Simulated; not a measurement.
# Hf3N2: tests of the settings

Aim, for Hf3N2: see how the k-point mesh moves the results, then see how the k-point mesh shifted by half a step moves the results.

Computed with an electronic-structure code (DFT PBEsol, scalar-relativistic, plane waves, PAW, unless a step's input says otherwise).

**1. The structure to begin with**

It takes space group R3m (No. 160, trigonal). Conventional cell: a = 3.188 Å, b = 3.188 Å, c = 23.896 Å, α = 90.00°, β = 90.00°, γ = 120.00°. Hf (site symmetry 3m) is surrounded by 3 N at 2.26 Å. Around Hf (site symmetry 3m) lie 6 N at 2.28 to 2.32 Å. Around Hf (site symmetry 3m) lie 3 N at 2.24 Å. N (site symmetry 3m) has 6 Hf at 2.26 to 2.28 Å as nearest neighbours. N (site symmetry 3m) is surrounded by 6 Hf at 2.24 to 2.32 Å.

Coordinates:

```xyz
5
Lattice="1.5940 0.9203 7.9653 -1.5940 0.9203 7.9653 0.0000 -1.8406 7.9653" Properties=species:S:1:pos:R:3 pbc="T T T"
Hf    0.0000    0.0000   23.8737
Hf    0.0000    0.0000   18.5650
Hf    0.0000    0.0000    5.3262
N     0.0000    0.0000    9.2600
N     0.0000    0.0000   12.0077
```

Source of the structure: the Materials Project (structure only). It is taken as it stands there.

**2. The base run, which the others are set against**

Contents of input.yaml:

```yaml
crystal:
  lattice:
    - [1.594030058, 0.9203136831, 7.9652816906]
    - [-1.594030058, 0.9203136831, 7.9652816906]
    - [0.0, -1.8406273662, 7.9652816906]
  atoms:
    - { symbol: Hf, position: [0.999074, 0.999074, 0.999074] }
    - { symbol: Hf, position: [0.776915, 0.776915, 0.776915] }
    - { symbol: Hf, position: [0.222894, 0.222894, 0.222894] }
    - { symbol: "N", position: [0.387516, 0.387516, 0.387516] }
    - { symbol: "N", position: [0.502501, 0.502501, 0.502501] }
basis:
  ecutwfc: 420
kpoints:
  mp_grid: { grid: [12, 12, 12] }
hamiltonian:
  xc: pbesol
scf:
  occupations: { method: gaussian, width: 0.1 }
output:
  forces: true
  stress: true
  eigenvalues: true
  populations: true
```

Its results, from an earlier run: -9511.6784 eV/atom at zero smearing, pressure -6.14 GPa, largest force 0.286 eV/Å, no gap on the mesh, in 10 SCF cycles and 94 s.

**3. K-point mesh set to 1×1×1**

input.yaml, as its differences from that of step 2:

```diff
@@ -14,3 +14,3 @@
 kpoints:
-  mp_grid: { grid: [12, 12, 12] }
+  mp_grid: { grid: [1, 1, 1] }
 hamiltonian:
@@ -23,2 +23 @@
   eigenvalues: true
-  populations: true
```

Run with:

```sh
dft run input.yaml --threads 1 --pin off --max-ram 2560MiB --backend cpu --events-out ev --progress --plain --runs-dir out
```

The program printed, cut to the lines that bear on the results:

```text
Warning: RAYON_NUM_THREADS=1 ignored (pool sized by the plan → 1); use --threads N
[...]
Pseudopotentials: kind: paw
Pseudopotential: Hf, paw, valence charge 26, recommended cutoff 420 eV (normal), Hf.paw
Pseudopotential: N, paw, valence charge 5, recommended cutoff 420 eV (normal), N.paw
Functional definition: PBEsol
[...]
Crystal: 5 atoms, lattice volume = 70.111 Å³
Basis set: ecut = 420 eV, 1383 PW (Γ), FFT grids on a1−a3, a2−a3, a3, exchange–correlation on 48×48×120 points (8 copies of the dense FFT grid, shifted against one another)
Bands: 53, of which v1, the nominal top of the filled ones, is band 44 counted from 1 (43 counted from 0)
Symmetry: 6 space group operations
Space group: R3m (ITA 160), of the structure as read, at distance tolerance 4.1e-5 Å
k-points: 1
[...]
SCF iter   1: F=—  HF=-47550.688652 eV  |F-HF|=—  |Δ(HF+E_count)|=         —  Δρ=6.89e-2  dr2=4.37e0  ethr=1.77e-3  ⟨swp⟩=5.0  Hψ=164  notcnv=0
[...]
SCF iter  13: F=-47550.181318 eV  HF=-47550.181318 eV  |F-HF|=1.02e-7  |Δ(HF+E_count)|=   6.02e-8  Δρ=8.32e-6  dr2=6.53e-8  ethr=1.14e-10  ⟨swp⟩=6.0  Hψ=258  notcnv=0
[...]
SCF converged after 13 iterations
Free energy (F): -47550.181318 eV
[...]
E sigma→0 (E₀):  -47550.106918 eV
Entropy (-TS):   -0.148800 eV (-29.760 meV/atom)
Fermi energy:    22.701339 eV
[...]
--- Forces (eV/Å), atoms counted from 1 ---
  atom   1  Hf     0.00000000    -0.00000000     5.33743690
  atom   2  Hf    -0.00000000     0.00000000    -1.71003291
  atom   3  Hf    -0.00000000    -0.00000000    -6.16407749
  atom   4  N      0.00000000    -0.00000000    -0.01458883
  atom   5  N      0.00000000     0.00000000     2.55137090
[...]
--- Stress (GPa, compression-positive) ---
       24.589018      -0.000000       0.000000
       -0.000000      24.589018       0.000000
        0.000000       0.000000       7.915029
  P = ⅓ Tr σ = 19.0310 GPa (190.310 kbar)
--- Band table (eV) ---
[...]
```

Wall time 2.2 s (1 thread of Intel Xeon at 2.70GHz, shared host); peak memory 0.32 GiB.

Read-out: -9510.0214 eV/atom at zero smearing, pressure 19.03 GPa, largest force 6.164 eV/Å and no gap on the mesh.

**4. K-point mesh: 3×3×3**

input.yaml, as its differences from that of step 3:

```diff
@@ -14,3 +14,3 @@
 kpoints:
-  mp_grid: { grid: [1, 1, 1] }
+  mp_grid: { grid: [3, 3, 3] }
 hamiltonian:
```

Run with:

```sh
dft run input.yaml --threads 1 --pin off --max-ram 2560MiB --backend cpu --events-out ev --progress --plain --runs-dir out
```

The program printed, cut to the lines that bear on the results:

```text
Warning: RAYON_NUM_THREADS=1 ignored (pool sized by the plan → 1); use --threads N
[...]
[... 4 set-up lines as earlier in the session ...]
[...]
Crystal: 5 atoms, lattice volume = 70.111 Å³
Basis set: ecut = 420 eV, 1383 PW (Γ), FFT grids on a1−a3, a2−a3, a3, exchange–correlation on 48×48×120 points (8 copies of the dense FFT grid, shifted against one another)
Bands: 53, of which v1, the nominal top of the filled ones, is band 44 counted from 1 (43 counted from 0)
[... 2 set-up lines as earlier in the session ...]
k-points: 6 of 27 (time reversal used)
[...]
SCF iter   1: F=—  HF=-47558.354003 eV  |F-HF|=—  |Δ(HF+E_count)|=         —  Δρ=1.50e-2  dr2=1.22e0  ethr=1.77e-3  ⟨swp⟩=4.5  Hψ=937  notcnv=0  defer=2
[...]
SCF iter   9: F=-47558.269603 eV  HF=-47558.269603 eV  |F-HF|=1.01e-7  |Δ(HF+E_count)|=   6.92e-7  Δρ=6.92e-6  dr2=6.63e-8  ethr=1.14e-10  ⟨swp⟩=10.7  Hψ=1851  notcnv=0
[...]
SCF converged after 9 iterations
Free energy (F): -47558.269603 eV
[...]
E sigma→0 (E₀):  -47558.259391 eV
Entropy (-TS):   -0.020424 eV (-4.085 meV/atom)
Fermi energy:    21.502841 eV
[...]
--- Forces (eV/Å), atoms counted from 1 ---
  atom   1  Hf     0.00000000    -0.00000000     0.17910413
  atom   2  Hf     0.00000000     0.00000000     0.06164091
  atom   3  Hf     0.00000000     0.00000000    -0.36315605
  atom   4  N      0.00000000     0.00000000    -0.11506795
  atom   5  N      0.00000000     0.00000000     0.23750526
[...]
--- Stress (GPa, compression-positive) ---
       -4.060357       0.000000      -0.000000
        0.000000      -4.060357      -0.000000
       -0.000000      -0.000000      -7.228557
  P = ⅓ Tr σ = -5.1164 GPa (-51.164 kbar)
--- Band table (eV; the first three rows and the last of 6) ---
[...]
```

It took 3 s on 1 thread of Intel Xeon at 2.70GHz, shared host; peak memory 0.34 GiB.

This run gives -9511.6519 eV/atom at zero smearing, pressure -5.12 GPa, largest force 0.363 eV/Å and no gap on the mesh.

**5. K-point mesh set to 6×6×6**

input.yaml, as its differences from that of step 4:

```diff
@@ -14,3 +14,3 @@
 kpoints:
-  mp_grid: { grid: [3, 3, 3] }
+  mp_grid: { grid: [6, 6, 6] }
 hamiltonian:
```

Run with:

```sh
dft run input.yaml --threads 1 --pin off --max-ram 2560MiB --backend cpu --events-out ev --progress --plain --runs-dir out
```

The program printed, cut to the lines that bear on the results:

```text
Warning: RAYON_NUM_THREADS=1 ignored (pool sized by the plan → 1); use --threads N
[...]
[... 4 set-up lines as earlier in the session ...]
[...]
Crystal: 5 atoms, lattice volume = 70.111 Å³
Basis set: ecut = 420 eV, 1383 PW (Γ), FFT grids on a1−a3, a2−a3, a3, exchange–correlation on 48×48×120 points (8 copies of the dense FFT grid, shifted against one another)
Bands: 53, of which v1, the nominal top of the filled ones, is band 44 counted from 1 (43 counted from 0)
[... 2 set-up lines as earlier in the session ...]
k-points: 32 of 216 (time reversal used)
[...]
SCF iter   1: F=—  HF=-47558.445939 eV  |F-HF|=—  |Δ(HF+E_count)|=         —  Δρ=9.65e-3  dr2=1.87e-1  ethr=1.77e-3  ⟨swp⟩=4.5  Hψ=4949  notcnv=0  defer=7
[...]
SCF iter  10: F=-47558.421082 eV  HF=-47558.421082 eV  |F-HF|=3.26e-8  |Δ(HF+E_count)|=   1.13e-7  Δρ=5.56e-6  dr2=2.88e-8  ethr=1.14e-10  ⟨swp⟩=11.2  Hψ=8804  notcnv=0
[...]
SCF converged after 10 iterations
Free energy (F): -47558.421082 eV
[...]
E sigma→0 (E₀):  -47558.414352 eV
Entropy (-TS):   -0.013460 eV (-2.692 meV/atom)
Fermi energy:    21.312823 eV
[...]
--- Forces (eV/Å), atoms counted from 1 ---
  atom   1  Hf     0.00000000    -0.00000000     0.25455041
  atom   2  Hf     0.00000000     0.00000000     0.05278427
  atom   3  Hf     0.00000000    -0.00000000    -0.32559991
  atom   4  N      0.00000000     0.00000000    -0.05916593
  atom   5  N      0.00000000     0.00000000     0.07751409
[...]
--- Stress (GPa, compression-positive) ---
       -5.855803       0.000000      -0.000000
        0.000000      -5.855803      -0.000000
       -0.000000      -0.000000      -6.791863
  P = ⅓ Tr σ = -6.1678 GPa (-61.678 kbar)
--- Band table (eV; the first three rows and the last of 32) ---
[...]
```

Run time: 16 s. Hardware: 1 thread of Intel Xeon at 2.70GHz, shared host; peak memory 0.39 GiB.

Result: -9511.6829 eV/atom at zero smearing, pressure -6.17 GPa, largest force 0.326 eV/Å and no gap on the mesh.

**6. K-point mesh set to 18×18×18**

input.yaml, as its differences from that of step 5:

```diff
@@ -14,3 +14,3 @@
 kpoints:
-  mp_grid: { grid: [6, 6, 6] }
+  mp_grid: { grid: [18, 18, 18] }
 hamiltonian:
```

Run with:

```sh
dft run input.yaml --threads 1 --pin off --max-ram 2560MiB --backend cpu --events-out ev --progress --plain --runs-dir out
```

The program printed, cut to the lines that bear on the results:

```text
Warning: RAYON_NUM_THREADS=1 ignored (pool sized by the plan → 1); use --threads N
[...]
[... 4 set-up lines as earlier in the session ...]
[...]
Crystal: 5 atoms, lattice volume = 70.111 Å³
Basis set: ecut = 420 eV, 1383 PW (Γ), FFT grids on a1−a3, a2−a3, a3, exchange–correlation on 48×48×120 points (8 copies of the dense FFT grid, shifted against one another)
Bands: 53, of which v1, the nominal top of the filled ones, is band 44 counted from 1 (43 counted from 0)
[... 2 set-up lines as earlier in the session ...]
k-points: 580 of 5832 (time reversal used)
[...]
SCF iter   1: F=—  HF=-47558.419561 eV  |F-HF|=—  |Δ(HF+E_count)|=         —  Δρ=9.51e-3  dr2=1.95e-1  ethr=1.77e-3  ⟨swp⟩=4.4  Hψ=89349  notcnv=0  defer=154
[...]
SCF iter  10: F=-47558.395567 eV  HF=-47558.395567 eV  |F-HF|=4.19e-8  |Δ(HF+E_count)|=   3.69e-8  Δρ=5.54e-6  dr2=2.84e-8  ethr=1.14e-10  ⟨swp⟩=10.8  Hψ=152400  notcnv=0
[...]
SCF converged after 10 iterations
Free energy (F): -47558.395567 eV
[...]
E sigma→0 (E₀):  -47558.388059 eV
Entropy (-TS):   -0.015017 eV (-3.003 meV/atom)
Fermi energy:    21.310491 eV
[...]
--- Forces (eV/Å), atoms counted from 1 ---
  atom   1  Hf     0.00000000    -0.00000000     0.22363563
  atom   2  Hf     0.00000000     0.00000000     0.02866612
  atom   3  Hf     0.00000000     0.00000000    -0.29454561
  atom   4  N      0.00000000     0.00000000    -0.00836608
  atom   5  N      0.00000000     0.00000000     0.05068818
[...]
--- Stress (GPa, compression-positive) ---
       -5.757503       0.000000      -0.000000
        0.000000      -5.757503      -0.000000
       -0.000000      -0.000000      -6.860718
  P = ⅓ Tr σ = -6.1252 GPa (-61.252 kbar)
--- Band table (eV; the first three rows and the last of 580) ---
[...]
```

Wall time 4 min (1 thread of Intel Xeon at 2.70GHz, shared host); peak memory 1.6 GiB.

This run gives -9511.6776 eV/atom at zero smearing, pressure -6.13 GPa, largest force 0.295 eV/Å and no gap on the mesh.

**7. Summary: the k-point mesh**

Energies are per atom, extrapolated to zero smearing, and count from the run at 18×18×18. Pressure is positive in compression.

| mesh | ΔE (meV/atom) | pressure (GPa) | largest change of a force component (eV/Å) | irreducible points | SCF cycles | CPU time |
| --- | --- | --- | --- | --- | --- | --- |
| 1×1×1 | 1656 | 19.03 | 5.870 | 1 | 13 | 2.2 s |
| 3×3×3 | 25.7 | -5.12 | 0.187 | 6 | 9 | 2.9 s |
| 6×6×6 | -5.26 | -6.17 | 0.051 | 32 | 10 | 16 s |
| 12×12×12 | -0.74 | -6.14 | 0.009 | 189 | 10 | 94 s |
| 18×18×18 | 0.00 | -6.13 | 0.000 | 580 | 10 | 4 min |

CPU times come from a shared host, so they are rough.

**8. K-point mesh shifted by half a step set to 6×6×6**

input.yaml, as its differences from that of step 6:

```diff
@@ -14,3 +14,3 @@
 kpoints:
-  mp_grid: { grid: [18, 18, 18] }
+  mp_grid: { grid: [6, 6, 6], shift: [0.5, 0.5, 0.5] }
 hamiltonian:
```

Run with:

```sh
dft run input.yaml --threads 1 --pin off --max-ram 2560MiB --backend cpu --events-out ev --progress --plain --runs-dir out
```

The program printed, cut to the lines that bear on the results:

```text
Warning: RAYON_NUM_THREADS=1 ignored (pool sized by the plan → 1); use --threads N
[...]
[... 4 set-up lines as earlier in the session ...]
[...]
Crystal: 5 atoms, lattice volume = 70.111 Å³
Basis set: ecut = 420 eV, 1383 PW (Γ), FFT grids on a1−a3, a2−a3, a3, exchange–correlation on 48×48×120 points (8 copies of the dense FFT grid, shifted against one another)
Bands: 53, of which v1, the nominal top of the filled ones, is band 44 counted from 1 (43 counted from 0)
[... 2 set-up lines as earlier in the session ...]
k-points: 28 of 216 (time reversal used)
[...]
SCF iter   1: F=—  HF=-47558.447853 eV  |F-HF|=—  |Δ(HF+E_count)|=         —  Δρ=9.68e-3  dr2=1.93e-1  ethr=1.77e-3  ⟨swp⟩=4.5  Hψ=4319  notcnv=0  defer=5
[...]
SCF iter  10: F=-47558.422219 eV  HF=-47558.422219 eV  |F-HF|=3.72e-8  |Δ(HF+E_count)|=   1.14e-7  Δρ=6.08e-6  dr2=3.35e-8  ethr=1.14e-10  ⟨swp⟩=11.1  Hψ=7686  notcnv=0
[...]
SCF converged after 10 iterations
Free energy (F): -47558.422219 eV
[...]
E sigma→0 (E₀):  -47558.416136 eV
Entropy (-TS):   -0.012166 eV (-2.433 meV/atom)
Fermi energy:    21.323361 eV
[...]
--- Forces (eV/Å), atoms counted from 1 ---
  atom   1  Hf     0.00000000    -0.00000000     0.27608124
  atom   2  Hf     0.00000000     0.00000000     0.06118610
  atom   3  Hf     0.00000000    -0.00000000    -0.33423355
  atom   4  N      0.00000000     0.00000000    -0.07418465
  atom   5  N      0.00000000     0.00000000     0.07124553
[...]
--- Stress (GPa, compression-positive) ---
       -5.671219       0.000000      -0.000000
        0.000000      -5.671219      -0.000000
       -0.000000      -0.000000      -7.057385
  P = ⅓ Tr σ = -6.1333 GPa (-61.333 kbar)
--- Band table (eV; the first three rows and the last of 28) ---
[...]
```

Wall time 11 s (1 thread of Intel Xeon at 2.70GHz, shared host); peak memory 0.38 GiB.

This run gives -9511.6832 eV/atom at zero smearing, pressure -6.13 GPa, largest force 0.334 eV/Å and no gap on the mesh.

**9. What came out**

| quantity | value |
| --- | --- |
| k-point mesh: within 10 and 1 meV/atom of 18×18×18 from | 6×6×6; 12×12×12 |
| k-point mesh shifted by half a step: 6×6×6 | pressure -6.1 GPa, no gap on the mesh |

In the sweep of the k-point mesh, 12×12×12 already comes within 1 meV/atom of the reference, and so do all later runs, at about 0.39 of the reference's time. The reference is only the best run made, not a proven limit. The error changes sign along the series, since a k mesh isn't variational, and a metal needs dense meshes to resolve its Fermi surface. Forces stay within 0.01 eV/Å of the reference from 12×12×12 on. Spin-orbit coupling is left out for Hf.

Counted by bands, a gap of 0.04 eV stays open on the mesh in one run that reads as metallic: the smearing reaches across it.
